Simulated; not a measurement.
Crystal: YC2.

```
Y C
1.0
    -1.83855    1.83855    3.09410
     1.83855   -1.83855    3.09410
     1.83855    1.83855   -3.09410
Y C
1 2
Direct
  0.00000 0.00000 0.00000
  0.60490 0.60490 0.00000
  0.39510 0.39510 0.00000
```

Base run:

- Program: an electronic-structure code
- Functional: r2SCAN
- Potentials or basis: built-in PAW
- Cutoff: 500 eV (not typed: the program's choice for these potentials)
- k mesh: 10 × 10 × 10
- Occupations: fermi-dirac, width 0.05 eV
- Spin: no spin polarisation
- Hubbard terms: Y d U = 5 eV

Its results: band gap on the k mesh none (metal or under the smearing width); pressure 5.1 GPa; largest force 0.116 eV/Å.

Problem. The run is repeated on the same cell with these changes: hubbard terms from Y d U = 5 eV to Y d U = 4 eV. What comes out?

Solution. Band gap on the k mesh none (metal or under the smearing width); pressure 3.9 GPa; largest force 0.137 eV/Å.

Caveats: U without spin polarisation on a metal has little footing; the PAW data sets come from PBE, with cores solved anew for the run's functional, which leaves a small shift of forces and pressure; the U is typed as a test and isn't derived for this compound.

Run times: of two timed runs behind this (r2SCAN+U single point; inputs of 3 atoms), the shorter needed 5.7 s of wall time and the longer 6.5 s, on 2 threads of Arm Neoverse V1. The hosts were shared with other jobs. The program was a development build.
